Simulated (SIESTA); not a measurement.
BiO:

```
CELL_PARAMETERS angstrom
1.99990 1.15464 3.12233
-1.99990 1.15464 3.12233
0.00000 -2.30928 3.12233
ATOMIC_POSITIONS crystal
Bi 0.00727 0.00727 0.00727
O 0.26773 0.26773 0.26773
```

The cell comes from a database or a generator and needn't be the stable form of this composition.

Base run:

* Program: SIESTA 5.4.2
* Functional: vdW-DF-cx
* Potentials or basis: PseudoDojo 0.4 standard (PBE files)
* Basis: DZP (energy shift 0.003 Ry; two zetas on semicore shells)
* Grid cutoff: 800 Ry
* Energy shift: 0.003 Ry
* k mesh: 8 × 8 × 8
* Occupations: fermi-dirac, width 0.05 eV
* Spin: no spin polarisation

Its results: band gap on the k mesh none (metal or under the smearing width); pressure 0.2 GPa; largest force 0.024 eV/Å.

Q: The run is repeated on the same cell with these changes: functional from vdW-DF-cx to PBE. What comes out?

A: Band gap on the k mesh none (metal or under the smearing width); pressure 2.7 GPa; largest force 0.025 eV/Å.

Caveats: spin-orbit coupling is left out, which moves the levels of the heavy elements; the basis of atomic orbitals isn't converged, which shifts pressures, moduli and gaps; an odd number of electrons without spin polarisation forces a metal; a magnetic or distorted state may lie lower; the potentials were made for another functional, which shifts forces and pressure (some runs).

Wall-clock times with 2 atoms in the input: vdW-DF-cx single point, 48 s on one thread of Intel Xeon 6975P-C (Granite Rapids); PBE band structure, 55 s on one thread of Intel Xeon Platinum 8259CL (Skylake/Cascade Lake). Launch command: `siesta < BiO.fdf > BiO.out 2>&1`. The times give a sense of scale, and aren't a controlled comparison. The hosts were shared with other jobs.
